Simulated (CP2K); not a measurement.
# ZrO2 (Cubic zirconia) at PBE/SZV: moving one setting at a time

Which settings matter? One reference run, then one change at a time; some changes are unwise on purpose.

The COD entry's cell or inner coordinates are ideal or old and differ from later refinements, so a difference from it is no clean test against experiment.

Program: CP2K 2026.2. Level of theory: PBE/SZV, atoms fixed, no spin polarisation. These are calculated values, not measurements.

## (1) Starting point

It takes space group Fm-3m (No. 225, cubic). The conventional cell has a = 5.089 Å, b = 5.089 Å, c = 5.089 Å, α = 90.00°, β = 90.00°, γ = 90.00°. Zr (site symmetry m-3m) is surrounded by 8 O at 2.20 Å. O (site symmetry -43m) is surrounded by 4 Zr at 2.20 Å.

As a file:

```
Zr O
1.0
     3.59877    0.00000    0.00000
     1.79938    3.11662    0.00000
     1.79938    1.03887    2.93838
Zr O
1 2
Cartesian
  0.0000 0.0000 0.0000
  1.7994 1.0389 0.7346
  5.3982 3.1166 2.2038
```

## (2) The reference run

A small atomic basis brings errors of its own in gap and pressure, and the grid adds noise to the pressure.

Contents of run.inp:

```
&GLOBAL
 PROJECT run
 RUN_TYPE ENERGY_FORCE
 PRINT_LEVEL LOW
&END GLOBAL
&FORCE_EVAL
 METHOD QS
 STRESS_TENSOR ANALYTICAL
 &DFT
  BASIS_SET_FILE_NAME BASIS_MOLOPT
  POTENTIAL_FILE_NAME GTH_POTENTIALS
  &QS
   EXTRAPOLATION USE_GUESS
  &END QS
  &MGRID
   CUTOFF 500
   REL_CUTOFF 50
  &END MGRID
  &XC
   &XC_FUNCTIONAL PBE
   &END XC_FUNCTIONAL
  &END XC
  &KPOINTS
   SCHEME MONKHORST-PACK 5 5 5
   SYMMETRY F
   FULL_GRID F
  &END KPOINTS
  &SCF
   ADDED_MOS 9
   EPS_SCF 1e-6
   MAX_SCF 80
   &DIAGONALIZATION
   &END DIAGONALIZATION
   &MIXING
    METHOD BROYDEN_MIXING
    ALPHA 0.3
   &END MIXING
   &SMEAR
    METHOD FERMI_DIRAC
    ELECTRONIC_TEMPERATURE [K] 232
   &END SMEAR
   &PRINT
    &ITERATION_INFO
    &END ITERATION_INFO
   &END PRINT
  &END SCF
  &PRINT
   &BAND_STRUCTURE
    FILE_NAME bands.bs
    ADDED_MOS 6
    &KPOINT_SET
     UNITS B_VECTOR
     SPECIAL_POINT 0.00000000 0.00000000 0.00000000
     NPOINTS 0
    &END KPOINT_SET
    &KPOINT_SET
     UNITS B_VECTOR
     SPECIAL_POINT 0.50000000 0.00000000 0.50000000
     NPOINTS 0
    &END KPOINT_SET
    &KPOINT_SET
     UNITS B_VECTOR
     SPECIAL_POINT 0.62500000 0.25000000 0.62500000
     NPOINTS 0
    &END KPOINT_SET
    &KPOINT_SET
     UNITS B_VECTOR
     SPECIAL_POINT 0.37500000 0.37500000 0.75000000
     NPOINTS 0
    &END KPOINT_SET
    &KPOINT_SET
     UNITS B_VECTOR
     SPECIAL_POINT 0.50000000 0.50000000 0.50000000
     NPOINTS 0
    &END KPOINT_SET
    &KPOINT_SET
     UNITS B_VECTOR
     SPECIAL_POINT 0.50000000 0.25000000 0.75000000
     NPOINTS 0
    &END KPOINT_SET
    &KPOINT_SET
     UNITS B_VECTOR
     SPECIAL_POINT 0.00000000 0.50000000 0.50000000
     NPOINTS 0
    &END KPOINT_SET
   &END BAND_STRUCTURE
  &END PRINT
 &END DFT
 &SUBSYS
  &CELL
   A 3.59876852 0.00000000 0.00000000
   B 1.79938426 3.11662496 0.00000000
   C 1.79938426 1.03887499 2.93838219
  &END CELL
  &COORD
   SCALED
   Zr -0.00000000 0.00000000 0.00000000
   O 0.25000000 0.25000000 0.25000000
   O 0.75000000 0.75000000 0.75000000
  &END COORD
  &KIND Zr
   BASIS_SET SZV-MOLOPT-SR-GTH
   POTENTIAL GTH-PBE
  &END KIND
  &KIND O
   BASIS_SET SZV-MOLOPT-SR-GTH
   POTENTIAL GTH-PBE
  &END KIND
 &END SUBSYS
 &PRINT
  &STRESS_TENSOR
  &END STRESS_TENSOR
  &FORCES
  &END FORCES
 &END PRINT
&END FORCE_EVAL
```

On the command line:

```sh
$ cp2k.psmp -i run.inp
```

Standard output, shortened:

```text
[...]
 CP2K| version string:                                       CP2K version 2026.2
[...]
                             - Atoms:                                          3
[...]
                             - Spherical basis functions:                     18
[...]
 Number of electrons:                                                         24
[...]
     1 NoMix/Diag. 0.30E+00    0.5     1.93697994       -79.6010585401 -7.96E+01
[...]
    11 Broy./Diag. 0.30E+00    0.7     0.00000002       -79.2938035633  3.00E-07
  *** SCF run converged in    11 steps ***
[...]
  Overlap energy of the core charge distribution:               0.00000000000053
  Self energy of the core charge distribution:               -169.48145674403702
  Core Hamiltonian energy:                                     44.43588812086494
  Hartree energy:                                              59.04330431639586
  Exchange-correlation energy:                                -13.29153925654931
  Electronic entropic energy:                                  -0.00000000000031
  Fermi energy:                                                 0.47758036310915
  Total energy:                                               -79.29380356332530
  Total energy (extrapolated to T->0):                        -79.29380356332514
[...]
 ENERGY| Total FORCE_EVAL ( QS ) energy [hartree]            -79.293801353205367
 FORCES| Atomic forces [hartree/bohr]
 FORCES|   Atom     x               y               z               |f|
 FORCES|      1 -1.49981802E-14  3.87214452E-08  3.21575420E-08   5.03334663E-08
 FORCES|      2  4.20386333E-08  9.05497871E-08  6.47489722E-08   1.18991344E-07
 FORCES|      3 -4.20386034E-08 -1.29283269E-07 -9.69019767E-08   1.66947300E-07
 FORCES| Sum     1.49350773E-14 -1.20365303E-11  4.53747734E-12
 FORCES| Total atomic force                                       1.28633971E-11
 STRESS| Analytical stress tensor [bar]
 STRESS|                        x                   y                   z
 STRESS|      x        8.24555966972E+04   1.72950235730E+01   1.22294286530E+01
 STRESS|      y        1.72950235730E+01   8.24387773416E+04   5.15764203817E+00
 STRESS|      z        1.22294286530E+01   5.15764203817E+00   8.24358074917E+04
 STRESS| 1/3 Trace                                             8.24433938435E+04
 STRESS| Determinant                                           5.60360542347E+14
[...]
```

Wall time 10 s (2 threads of Arm Neoverse V1, shared host); peak memory 0.24 GiB.

Gap 2.06 eV; pressure 8.2 GPa.

## (3) Change: REL_CUTOFF = 30

Changes to run.inp since step 2:

```diff
@@ -16,3 +16,3 @@
    CUTOFF 500
-   REL_CUTOFF 50
+   REL_CUTOFF 30
   &END MGRID
```

On the command line:

```sh
$ cp2k.psmp -i run.inp
```

Standard output, shortened:

```text
[...]
 CP2K| version string:                                       CP2K version 2026.2
[...]
                             - Atoms:                                          3
[...]
                             - Spherical basis functions:                     18
[...]
 Number of electrons:                                                         24
[...]
     1 NoMix/Diag. 0.30E+00    0.4     1.93696817       -79.6010637620 -7.96E+01
[...]
    11 Broy./Diag. 0.30E+00    0.6     0.00000002       -79.2938391516  3.04E-07
  *** SCF run converged in    11 steps ***
[...]
  Overlap energy of the core charge distribution:               0.00000000000053
  Self energy of the core charge distribution:               -169.48145674403702
  Core Hamiltonian energy:                                     44.43594364707565
  Hartree energy:                                              59.04324801357890
  Exchange-correlation energy:                                -13.29157406819293
  Electronic entropic energy:                                  -0.00000000000032
  Fermi energy:                                                 0.47760854538683
  Total energy:                                               -79.29383915157517
  Total energy (extrapolated to T->0):                        -79.29383915157501
[...]
 ENERGY| Total FORCE_EVAL ( QS ) energy [hartree]            -79.293836947150837
 FORCES| Atomic forces [hartree/bohr]
 FORCES|   Atom     x               y               z               |f|
 FORCES|      1  6.32128961E-13  3.87215737E-08  3.21586781E-08   5.03342910E-08
 FORCES|      2  7.85809774E-06  4.60318522E-06  3.25566878E-06   9.67152488E-06
 FORCES|      3 -7.85809814E-06 -4.64192241E-06 -3.28781681E-06   9.70087055E-06
 FORCES| Sum     2.27681082E-13 -1.56120512E-11  1.06475691E-11
 FORCES| Total atomic force                                       1.88986431E-11
 STRESS| Analytical stress tensor [bar]
 STRESS|                        x                   y                   z
 STRESS|      x        8.33570410001E+04   3.78753536242E+02   2.67819188114E+02
 STRESS|      y        3.78753536242E+02   8.29228451518E+04   1.52722485808E+02
 STRESS|      z        2.67819188114E+02   1.52722485808E+02   8.28155311944E+04
 STRESS| 1/3 Trace                                             8.30318057821E+04
 STRESS| Determinant                                           5.72418022126E+14
[...]
```

Wall time 8.8 s (2 threads of Arm Neoverse V1, shared host); peak memory 0.24 GiB.

Against the reference run the gap moves by 0.00 eV and the energy by -0.3 meV/atom.

## (4) Change: KPOINTS = 4x4x4

Changes to run.inp since step 3:

```diff
@@ -16,3 +16,3 @@
    CUTOFF 500
-   REL_CUTOFF 30
+   REL_CUTOFF 50
   &END MGRID
@@ -23,3 +23,3 @@
   &KPOINTS
-   SCHEME MONKHORST-PACK 5 5 5
+   SCHEME MONKHORST-PACK 4 4 4
    SYMMETRY F
```

On the command line:

```sh
$ cp2k.psmp -i run.inp
```

Standard output, shortened:

```text
[...]
 CP2K| version string:                                       CP2K version 2026.2
[...]
                             - Atoms:                                          3
[...]
                             - Spherical basis functions:                     18
[...]
 Number of electrons:                                                         24
[...]
     1 NoMix/Diag. 0.30E+00    0.4     2.08961553       -79.6010585401 -7.96E+01
[...]
    11 Broy./Diag. 0.30E+00    0.7     0.00000006       -79.2937338702  7.89E-07
  *** SCF run converged in    11 steps ***
[...]
  Overlap energy of the core charge distribution:               0.00000000000053
  Self energy of the core charge distribution:               -169.48145674403702
  Core Hamiltonian energy:                                     44.43564519864611
  Hartree energy:                                              59.04354233361673
  Exchange-correlation energy:                                -13.29146465843319
  Electronic entropic energy:                                  -0.00000000000000
  Fermi energy:                                                 0.45828151590050
  Total energy:                                               -79.29373387020682
  Total energy (extrapolated to T->0):                        -79.29373387020682
[...]
 ENERGY| Total FORCE_EVAL ( QS ) energy [hartree]            -79.293731560692649
 FORCES| Atomic forces [hartree/bohr]
 FORCES|   Atom     x               y               z               |f|
 FORCES|      1  7.02806407E-09  4.08674882E-08  3.24051770E-08   5.26273767E-08
 FORCES|      2  5.07103455E-04  2.92816239E-04  2.07054455E-04   6.21101289E-04
 FORCES|      3 -5.07110486E-04 -2.92857119E-04 -2.07086854E-04   6.21137104E-04
 FORCES| Sum    -2.88168610E-12 -1.25804952E-11  6.03973870E-12
 FORCES| Total atomic force                                       1.42496111E-11
 STRESS| Analytical stress tensor [bar]
 STRESS|                        x                   y                   z
 STRESS|      x        7.98180197397E+04  -3.42947598284E+03  -2.42497478782E+03
 STRESS|      y       -3.42947598284E+03   8.37808862254E+04  -1.40183479386E+03
 STRESS|      z       -2.42497478782E+03  -1.40183479386E+03   8.47727884912E+04
 STRESS| 1/3 Trace                                             8.27905648188E+04
 STRESS| Determinant                                           5.65224779786E+14
[...]
```

Wall time 9.6 s (2 threads of Arm Neoverse V1, shared host); peak memory 0.24 GiB.

Against the reference run the gap moves by 0.00 eV and the energy by +0.6 meV/atom.

## (5) Change: CUTOFF = 200

Changes to run.inp since step 4:

```diff
@@ -15,3 +15,3 @@
   &MGRID
-   CUTOFF 500
+   CUTOFF 200
    REL_CUTOFF 50
@@ -23,3 +23,3 @@
   &KPOINTS
-   SCHEME MONKHORST-PACK 4 4 4
+   SCHEME MONKHORST-PACK 5 5 5
    SYMMETRY F
```

On the command line:

```sh
$ cp2k.psmp -i run.inp
```

Standard output, shortened:

```text
[...]
 CP2K| version string:                                       CP2K version 2026.2
[...]
                             - Atoms:                                          3
[...]
                             - Spherical basis functions:                     18
[...]
 Number of electrons:                                                         24
[...]
     1 NoMix/Diag. 0.30E+00    0.4     1.93723130       -79.6018539756 -7.96E+01
[...]
    11 Broy./Diag. 0.30E+00    0.7     0.00000002       -79.2950234702  2.99E-07
  *** SCF run converged in    11 steps ***
[...]
  Overlap energy of the core charge distribution:               0.00000000000053
  Self energy of the core charge distribution:               -169.48145674403702
  Core Hamiltonian energy:                                     44.43702139339000
  Hartree energy:                                              59.04244389728917
  Exchange-correlation energy:                                -13.29303201684557
  Electronic entropic energy:                                  -0.00000000000028
  Fermi energy:                                                 0.47754738228602
  Total energy:                                               -79.29502347020316
  Total energy (extrapolated to T->0):                        -79.29502347020302
[...]
 ENERGY| Total FORCE_EVAL ( QS ) energy [hartree]            -79.295021289163827
 FORCES| Atomic forces [hartree/bohr]
 FORCES|   Atom     x               y               z               |f|
 FORCES|      1  6.55028191E-12  3.87014258E-08  3.21541402E-08   5.03158935E-08
 FORCES|      2 -1.60844695E-04 -9.27967225E-05 -6.56165652E-05   1.96946138E-04
 FORCES|      3  1.60844699E-04  9.27582179E-05  6.55843435E-05   1.96917268E-04
 FORCES| Sum     1.04717577E-11  1.96800849E-10 -6.75635821E-11
 FORCES| Total atomic force                                       2.08338833E-10
 STRESS| Analytical stress tensor [bar]
 STRESS|                        x                   y                   z
 STRESS|      x        8.78957346126E+04   2.45762061890E+03   1.73780023295E+03
 STRESS|      y        2.45762061890E+03   8.50610719973E+04   1.00141710022E+03
 STRESS|      z        1.73780023295E+03   1.00141710022E+03   8.43536400995E+04
 STRESS| 1/3 Trace                                             8.57701489031E+04
 STRESS| Determinant                                           6.29824487725E+14
[...]
```

It took 10 s on 2 threads of Arm Neoverse V1, shared host; peak memory 0.18 GiB.

Against the reference run the gap moves by 0.00 eV and the energy by -11.1 meV/atom.

(Part 1 of 2 ends here.)
